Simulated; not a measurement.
# HfB (P1): convergence with k mesh

Aim: find how far k mesh must go before the results for HfB settle, at PBEsol. This setting moves, with any that are tied to it; all else stays.

Everything below comes from runs of the program. Logs are shortened: lines on timing, memory, paths and dates and some standing lists are left out, and cuts for length are marked.

## 1. The cell of the first run

The typed cell holds 2 atoms: a = 3.267 Å, b = 3.267 Å, c = 3.267 Å, α = 60.00°, β = 60.00°, γ = 60.00°.

The cell isn't the ideal one: atoms moved at random, drawn with an rms of 0.05 Å.

## 2. With k mesh 3 × 3 × 3

input.yaml

```yaml
crystal:
  lattice:
    - [0.0, 2.31, 2.31]
    - [2.31, 0.0, 2.31]
    - [2.31, 2.31, 0.0]
  atoms:
    - { symbol: Hf, position: [0.496794, 0.511414, 0.508457] }
    - { symbol: B, position: [-0.009645, -0.005392, -0.007183] }
hamiltonian:
  xc: pbesol
  pseudopotentials: { kind: paw }
kpoints:
  mp_grid: { grid: [3, 3, 3] }
scf:
  occupations: { method: gaussian, width: 0.05 }
output:
  forces: true
  stress: true
  eigenvalues: true
```

Potentials or basis: built-in PAW.

Launch:

```sh
dft run input.yaml --threads 2 --pin off --max-ram 5632MiB --backend cpu --events-out ev --progress --plain --runs-dir out
```

Log:

```text
Warning: RAYON_NUM_THREADS=2 ignored (pool sized by the plan → 2); use --threads N
Engine: dft, aarch64-unknown-linux-gnu
Pseudopotentials: kind: paw
Pseudopotential: Hf, paw, valence charge 26, recommended cutoff 420 eV (normal), Hf.paw
Pseudopotential: B, paw, valence charge 3, recommended cutoff 420 eV (normal), B.paw
Functional definition: PBEsol
  exchange = pbesol_x
  correlation = pbesol_c
Crystal: 2 atoms, lattice volume = 24.653 Å³
Basis set: ecut = 420 eV, 531 PW (Γ), exchange–correlation on 48×48×48 points (8 copies of the dense FFT grid, shifted against one another)
Bands: 19, of which v1, the nominal top of the filled ones, is band 15 counted from 1 (14 counted from 0)
Symmetry: 1 space group operations
Space group: P1 (ITA 1), of the structure as read, at distance tolerance 2.9e-5 Å
k-points: 14 of 27 (time reversal used)
Non-local potential: Hf, projectors of the file, l = 0: 3, l = 1: 2, l = 2: 2, l = 3: 3
Non-local potential: B, projectors of the file, l = 0: 2, l = 1: 2, l = 2: 1
PAW form: soft (Blöchl's): semilocal exchange-correlation on the pseudo side does not see the compensation charge
PAW frozen core: Hf, regenerated for the run's functional, and the local potential with it (the file was generated under x = pbe(κ = 0.804, μ = 0.2195149727645171), c = pbe(β = 0.06672455060314922))
PAW frozen core: B, regenerated for the run's functional, and the local potential with it (the file was generated under x = pbe(κ = 0.804, μ = 0.2195149727645171), c = pbe(β = 0.06672455060314922))
PAW one-centre angular grid: Hf, 590 points (default); XC on 64 Gauss nodes
PAW one-centre angular grid: B, 110 points (default); XC on 64 Gauss nodes
Initial density: superposition of atomic densities (neutral atoms: chi_scale 0, normalization atom), corrected by the library's trained network
Initial wavefunctions: pseudopotential atomic-orbital guess
Functional: x = pbesol(κ = 0.804, μ = 0.12345679012345678), c = pbesol(β = 0.046)
SCF iter   1: F=—  HF=-15751.362976 eV  |F-HF|=—  |Δ(HF+E_count)|=         —  Δρ=8.17e-3  dr2=2.11e-2  ethr=1.77e-3  ⟨swp⟩=5.4  Hψ=1140  notcnv=0
preconditioner: auto → Kerker (q_TF=auto, 2.803 Å⁻¹)  [metal: Δε(μ)=0.030 eV  Ē_g=18.137 eV  σ=0.050 eV  W_gap=0.31  n_scr=14 (ndim 8)  ℏωp=38.9 eV  f_vac=0.000  D(μ)=8.21/eV (n_scr^D=180)]
SCF iter   2: F=—  HF=-15751.357938 eV  |F-HF|=—  |Δ(HF+E_count)|=   5.04e-3  Δρ=4.54e-3  dr2=6.38e-3  ethr=7.28e-5  ⟨swp⟩=1.7  Hψ=412  notcnv=0  defer=2
SCF iter   3: F=—  HF=-15751.356079 eV  |F-HF|=—  |Δ(HF+E_count)|=   1.86e-3  Δρ=5.82e-4  dr2=5.79e-5  ethr=2.20e-5  ⟨swp⟩=2.0  Hψ=359  notcnv=0  defer=2
SCF iter   4: F=—  HF=-15751.356019 eV  |F-HF|=—  |Δ(HF+E_count)|=   6.05e-5  Δρ=4.41e-4  dr2=3.84e-5  ethr=2.00e-7  ⟨swp⟩=2.1  Hψ=478  notcnv=0  defer=2
SCF iter   5: F=—  HF=-15751.356005 eV  |F-HF|=—  |Δ(HF+E_count)|=   1.42e-5  Δρ=2.00e-4  dr2=8.57e-6  ethr=1.32e-7  ⟨swp⟩=2.5  Hψ=422  notcnv=0  defer=2
SCF iter   6: F=—  HF=-15751.356000 eV  |F-HF|=—  |Δ(HF+E_count)|=   4.45e-6  Δρ=4.77e-5  dr2=5.37e-7  ethr=2.96e-8  ⟨swp⟩=2.1  Hψ=460  notcnv=0  defer=2
SCF iter   7: F=-15751.356000 eV  HF=-15751.356000 eV  |F-HF|=1.80e-8  |Δ(HF+E_count)|=   6.92e-7  Δρ=9.31e-6  dr2=1.89e-8  ethr=3.45e-10  ⟨swp⟩=7.4  Hψ=1369  notcnv=0
SCF 1 converged in 7 iterations: F = -15751.356000 eV  dr2 = 1.89e-8
SCF converged after 7 iterations
Free energy (F): -15751.356000 eV
Harris-Foulkes:  -15751.356000 eV  (|F-HF|=1.80e-8)
Internal energy: -15751.345306 eV  (E = F + TS)
E sigma→0 (E₀):  -15751.350653 eV
Entropy (-TS):   -0.010694 eV (-5.347 meV/atom)
Fermi energy:    19.199869 eV
--- Per-component energies (eV) ---
  E_band       = 118.139085
  E_kinetic    = 478.937171
  E_local      = -5022.566312  (includes V_loc(G=0)·N_el)
  E_nonlocal   = -1224.047760
  E_hartree    = 2390.911808
  E_xc         = -332.567742
  E_vxc        = -307.865965  (∫ρ·V_xc dr)
  E_paw        = -6885.039168  (= ΣΔE_a)
  E_vpaw       = 1411.848605  (= ΣTr[D̂ρ^β])
  E_aug_tail   = -0.000004  (compensation charges beyond the density's cutoff)
  E_ewald      = -5158.239101
  E_core_change = 1.265803  (= ΣΔE_core)
  E_smearing   = -0.010694  (= −TS)
  E_closure    = -0.000000  (closes the sum)
  Σ components = -15751.356000   (vs F -15751.356000, Δ=0.00e0)
--- Forces (eV/Å), atoms counted from 1 ---
  atom   1  Hf    -0.85577430    -0.55927203    -0.59116579
  atom   2  B      0.85576145     0.55926169     0.59115489
  max |Σ_I F_I| component: 1.28e-5 eV/Å
--- Stress (GPa, compression-positive) ---
       23.633006      -2.883135      -3.021809
       -2.883135      22.610928      -2.123620
       -3.021809      -2.123620      22.705789
  P = ⅓ Tr σ = 22.9832 GPa (229.832 kbar)
--- Band table (eV; the first three rows and the last of 14) ---
  k-point 0: bands = ["-40.2905", "-8.8056", "-8.8006", "-8.7944", "9.6932", "9.7057", "9.7065", "9.7068", "9.7983", "9.7984", "9.7990", "9.9791", "21.4162", "21.5363", "21.6051", "22.9730", "23.1798", "23.8729", "24.2454"]
  k-point 1: bands = ["-40.2562", "-9.3621", "-8.8636", "-8.8544", "9.6849", "9.7425", "9.7440", "9.7449", "9.7660", "9.7669", "9.8005", "12.6679", "17.3190", "18.7470", "18.7884", "24.4866", "24.5030", "25.2237", "31.0613"]
  k-point 2: bands = ["-40.2562", "-9.3618", "-8.8640", "-8.8542", "9.6848", "9.7425", "9.7440", "9.7449", "9.7661", "9.7668", "9.8005", "12.6674", "17.3195", "18.7457", "18.7861", "24.4879", "24.5047", "25.2260", "31.0652"]
  k-point 13: bands = ["-40.2332", "-9.2929", "-9.2762", "-8.9592", "9.7163", "9.7342", "9.7447", "9.7543", "9.7609", "9.7738", "9.7792", "14.2353", "16.5154", "18.2477", "19.1755", "23.7651", "25.6221", "27.2760", "29.3310"]
```

Wall time 1.1 s (2 threads of Arm Neoverse N1, shared host); peak memory 0.27 GiB.

What came out:

```yaml
Free_energy: -15751.3560 eV
Pressure: 23.0 GPa
Largest_force: 1.181 eV/Å
Band_gap_on_the_k_mesh: none (metal or under the smearing width)
```

## 3. With k mesh 4 × 4 × 4

Changes to input.yaml since step 2:

```diff
@@ -12,3 +12,3 @@
 kpoints:
-  mp_grid: { grid: [3, 3, 3] }
+  mp_grid: { grid: [4, 4, 4] }
 scf:
```

Potentials or basis: built-in PAW.

Launch:

```sh
dft run input.yaml --threads 2 --pin off --max-ram 5632MiB --backend cpu --events-out ev --progress --plain --runs-dir out
```

It took 1.8 s on 2 threads of Arm Neoverse N1, shared host; peak memory 0.29 GiB.

What came out:

- Free energy: -15751.1856 eV
- Pressure: 25.2 GPa
- Largest force: 0.909 eV/Å
- Band gap on the k mesh: none (metal or under the smearing width)

## 4. With k mesh 5 × 5 × 5

Changes to input.yaml since step 3:

```diff
@@ -12,3 +12,3 @@
 kpoints:
-  mp_grid: { grid: [4, 4, 4] }
+  mp_grid: { grid: [5, 5, 5] }
 scf:
```

Launch:

```sh
dft run input.yaml --threads 2 --pin off --max-ram 5632MiB --backend cpu --events-out ev --progress --plain --runs-dir out
```

Run time: 3.2 s. Hardware: 2 threads of Arm Neoverse N1, shared host; peak memory 0.31 GiB.

Results:

```yaml
Free_energy: -15751.3251 eV
Pressure: 25.2 GPa
Largest_force: 1.141 eV/Å
Band_gap_on_the_k_mesh: none (metal or under the smearing width)
```

## 5. With k mesh 6 × 6 × 6

Changes to input.yaml since step 4:

```diff
@@ -12,3 +12,3 @@
 kpoints:
-  mp_grid: { grid: [5, 5, 5] }
+  mp_grid: { grid: [6, 6, 6] }
 scf:
```

Launch:

```sh
dft run input.yaml --threads 2 --pin off --max-ram 5632MiB --backend cpu --events-out ev --progress --plain --runs-dir out
```

Wall time 4.7 s (2 threads of Arm Neoverse N1, shared host); peak memory 0.34 GiB.

Results:

```yaml
Free_energy: -15751.3265 eV
Pressure: 24.3 GPa
Largest_force: 1.276 eV/Å
Band_gap_on_the_k_mesh: none (metal or under the smearing width)
```

## 6. With k mesh 7 × 7 × 7

Changes to input.yaml since step 5:

```diff
@@ -12,3 +12,3 @@
 kpoints:
-  mp_grid: { grid: [6, 6, 6] }
+  mp_grid: { grid: [7, 7, 7] }
 scf:
```

Potentials or basis: built-in PAW.

Launch:

```sh
dft run input.yaml --threads 2 --pin off --max-ram 5632MiB --backend cpu --events-out ev --progress --plain --runs-dir out
```

It took 6.4 s on 2 threads of Arm Neoverse N1, shared host; peak memory 0.37 GiB.

The run converged. Its results:

```
Free energy            : -15751.2961 eV
Pressure               : 24.0 GPa
Largest force          : 1.171 eV/Å
Band gap on the k mesh : none (metal or under the smearing width)
```

## 7. With k mesh 9 × 9 × 9

Changes to input.yaml since step 6:

```diff
@@ -12,3 +12,3 @@
 kpoints:
-  mp_grid: { grid: [7, 7, 7] }
+  mp_grid: { grid: [9, 9, 9] }
 scf:
```

Launch:

```sh
dft run input.yaml --threads 2 --pin off --max-ram 5632MiB --backend cpu --events-out ev --progress --plain --runs-dir out
```

Wall time 13 s (2 threads of Arm Neoverse N1, shared host); peak memory 0.46 GiB.

The run converged. Its results:

```yaml
Free_energy: -15751.3171 eV
Pressure: 24.5 GPa
Largest_force: 1.260 eV/Å
Band_gap_on_the_k_mesh: none (metal or under the smearing width)
```

## 8. With k mesh 11 × 11 × 11

Changes to input.yaml since step 7:

```diff
@@ -12,3 +12,3 @@
 kpoints:
-  mp_grid: { grid: [9, 9, 9] }
+  mp_grid: { grid: [11, 11, 11] }
 scf:
```

Launch:

```sh
dft run input.yaml --threads 2 --pin off --max-ram 5632MiB --backend cpu --events-out ev --progress --plain --runs-dir out
```

Wall time 25 s (2 threads of Arm Neoverse N1, shared host); peak memory 0.59 GiB.

It converged, with:

```
Free energy            : -15751.3093 eV
Pressure               : 24.2 GPa
Largest force          : 1.183 eV/Å
Band gap on the k mesh : none (metal or under the smearing width)
```

## 9. With k mesh 14 × 14 × 14

Changes to input.yaml since step 8:

```diff
@@ -12,3 +12,3 @@
 kpoints:
-  mp_grid: { grid: [11, 11, 11] }
+  mp_grid: { grid: [14, 14, 14] }
 scf:
```

Potentials or basis: built-in PAW.

Launch:

```sh
dft run input.yaml --threads 2 --pin off --max-ram 5632MiB --backend cpu --events-out ev --progress --plain --runs-dir out
```

It took 48 s on 2 threads of Arm Neoverse N1, shared host; peak memory 0.91 GiB.

Results (log left out):

```
Free energy            : -15751.3114 eV
Pressure               : 24.1 GPa
Largest force          : 1.189 eV/Å
Band gap on the k mesh : none (metal or under the smearing width)
```

## 10. With k mesh 16 × 16 × 16

Changes to input.yaml since step 9:

```diff
@@ -12,3 +12,3 @@
 kpoints:
-  mp_grid: { grid: [14, 14, 14] }
+  mp_grid: { grid: [16, 16, 16] }
 scf:
```

Launch:

```sh
dft run input.yaml --threads 2 --pin off --max-ram 5632MiB --backend cpu --events-out ev --progress --plain --runs-dir out
```

Wall time 84 s (2 threads of Arm Neoverse N1, shared host); peak memory 1.2 GiB.

It converged, with:

```yaml
Free_energy: -15751.3142 eV
Pressure: 24.3 GPa
Largest_force: 1.212 eV/Å
Band_gap_on_the_k_mesh: none (metal or under the smearing width)
```

## 11. Summary

```csv
k mesh,"energy less the tightest run, at zero smearing (meV/atom)",pressure (GPa),largest force (eV/Å),SCF cycles,CPU time (s),peak memory (GiB)
3 × 3 × 3,-18.52,22.98,1.181,7,1.9,0.27
4 × 4 × 4,66.97,25.17,0.909,7,3.3,0.29
5 × 5 × 5,-5.12,25.23,1.141,6,5.5,0.31
6 × 6 × 6,-5.72,24.33,1.276,7,9.1,0.34
7 × 7 × 7,9.45,24.03,1.171,7,12,0.37
9 × 9 × 9,-1.52,24.50,1.260,7,26,0.46
11 × 11 × 11,2.60,24.16,1.183,7,48,0.59
14 × 14 × 14,1.39,24.14,1.189,7,96,0.91
16 × 16 × 16,0.00,24.29,1.212,7,170,1.2
```

Not settled before the last step: the energy (to 1 meV/atom), the pressure (to 0.1 GPa), the largest force (to 0.005 eV/Å). Meshes of other sizes hit other points, so gaps and Fermi surfaces needn't settle smoothly. The tightest run that finished is the yardstick and may itself not be fully converged.

Caveats: the PAW data sets come from PBE, with cores solved anew for the run's functional, which leaves a small shift of forces and pressure.
